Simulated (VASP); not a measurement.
## MnGa under changes of volume

One of the cells (13.768 Å³/atom); the others are scaled copies at fixed shape and fractional positions:

```
Ga Mn
1.0
     2.70160    0.00000    0.00000
     0.00000    2.70160    0.00000
     0.00000    0.00000    3.77288
Ga Mn
1 1
Direct
  0.00000 0.00000 0.00000
  0.50000 0.50000 0.50000
```

The cell is a database's computed one.

```yaml
Program: VASP 6.6.1
Functional: PBE
Potentials_or_basis: VASP PAW PBE potentials, release 64 (Ga_d, Mn_pv)
Cutoff: 520 eV
k_mesh: 10 × 10 × 7
Occupations: fermi-dirac, width 0.05 eV
Spin: collinear spin, ferromagnetic start
Starting_moments: "[0.0, 4.0] μB"
```

```tsv
volume (Å³/atom)	energy over the lowest point (meV/atom)	pressure (GPa)	moment (μB per cell)
12.689	?	?	?
12.959	6.91	5.3	2.43
13.229	0.38	2.5	2.49
13.768	0.00	-2.3	2.59
14.038	5.59	-4.4	2.63
14.308	14.59	-6.2	2.67
```

Question: What does the run at 12.689 Å³/atom give?

Answer: Energy over the lowest point 18.33 meV/atom; pressure 8.6 GPa; moment 2.37 μB per cell.

Worked out: A Birch-Murnaghan fit of order 3 (a polynomial in V^(-2/3)) to the other rows has its minimum at 13.51 Å³/atom with B0 = V·E''(V) = 119 GPa and B' = 2.8 at fixed shape and positions, which overstates the stiffness. It gives 18.15 meV/atom at 12.689 Å³/atom, against the run's 18.33, and -dE/dV = 8.1 GPa, against 8.6. A straight line through the other rows of the moment, of slope 0.178 μB per Å³/atom, extrapolates to 2.39 μB, against the run's 2.37.

Energies are extrapolated to zero smearing.

Time and hardware: 6 timed runs behind this (PBE equation of state; inputs of 2 atoms) took 44 to 62 s of wall time each (median 58 s), on one MPI rank of AMD EPYC 9R45 (Zen 5). Launch command: `mpirun -np 1 vasp_std > vasp.out`. The hosts were shared, so the times are rough.
